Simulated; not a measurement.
Runs of the program on InPd. Symmetry: Pm-3m, No. 221, cubic system. Conventional cell: a = 3.272 Å, b = 3.272 Å, c = 3.272 Å, α = 90.00°, β = 90.00°, γ = 90.00°. Around In (site symmetry m-3m) lie 8 Pd at 2.83 Å. Pd (site symmetry m-3m) is surrounded by 8 In at 2.83 Å. The cell comes from a database or a generator and needn't be the stable form of this composition.

| task | level | cell | smearing | gap on the mesh (eV) | pressure (GPa) | relaxed volume (Å³/atom) |
| --- | --- | --- | --- | --- | --- | --- |
| relaxation of cell and atoms | PBE+D3(BJ) | relaxed | fermi-dirac 0.05 eV | none | 0.0 | 17.31 |
| relaxation of cell and atoms | RPBE+D3(BJ) | relaxed | fermi-dirac 0.05 eV | none | 0.0 | 14.82 |
| relaxation of cell and atoms | revPBE+D3(BJ) | relaxed | fermi-dirac 0.05 eV | none | 0.0 | (b) |
| relaxation of cell and atoms | PBEsol+D4 | relaxed | fermi-dirac 0.05 eV | none | 0.0 | 16.81 |
| relaxation of cell and atoms | PBEsol+D3(BJ) | relaxed | fermi-dirac 0.05 eV | none | 0.0 | 16.50 |
| relaxation of cell and atoms | RPBE+D4 | relaxed | fermi-dirac 0.05 eV | none | 0.0 | 17.46 |
| single point | PBE | as given | gaussian 0.025 eV | none | 3.7 | - |
| relaxation of cell and atoms | BLYP+D3(BJ) | relaxed | fermi-dirac 0.05 eV | none | 0.0 | (a) |

Alike in all rows: potentials or basis built-in PAW; no spin polarisation; k mesh 8 × 8 × 8; cutoff (eV) 420.

Problem. Estimate the missing entries.

Solution. (a) 17.41; (b) 17.03.

Caveats: the plane-wave basis is chosen anew once the cell has moved, so the energies of steps on either side of that aren't comparable (some runs); pairwise dispersion overbinds metals, which lowers pressure and volume (some runs); the PAW data sets come from PBE, with cores solved anew for the run's functional, which leaves a small shift of forces and pressure (some runs); the volume moved by over 15 % (some runs).

A k mesh can miss the band edges, and the runs leave out spin-orbit coupling on In, Pd.

A gap of «none» marks a metal or a gap under the smearing width.

Timing: 8 timed runs behind this (inputs of 2 atoms) needed 1.1 to 6.1 s of wall time each (median 4.5 s), on 2 threads of Arm Neoverse V1. Among them: PBE single point, 1.1 s; BLYP+D3(BJ) cell relaxation, 3.9 s; PBE+D3(BJ) cell relaxation, 4.4 s; RPBE+D3(BJ) cell relaxation, 4.6 s; revPBE+D3(BJ) cell relaxation, 4.8 s; PBEsol+D4 cell relaxation, 6.1 s. Launch command: `dft run input.yaml --threads 2 --pin off --max-ram 5632MiB --backend cpu --events-out ev --progress --plain --runs-dir out`. This isn't a like-for-like benchmark. The hosts were shared, and the program was a development build.
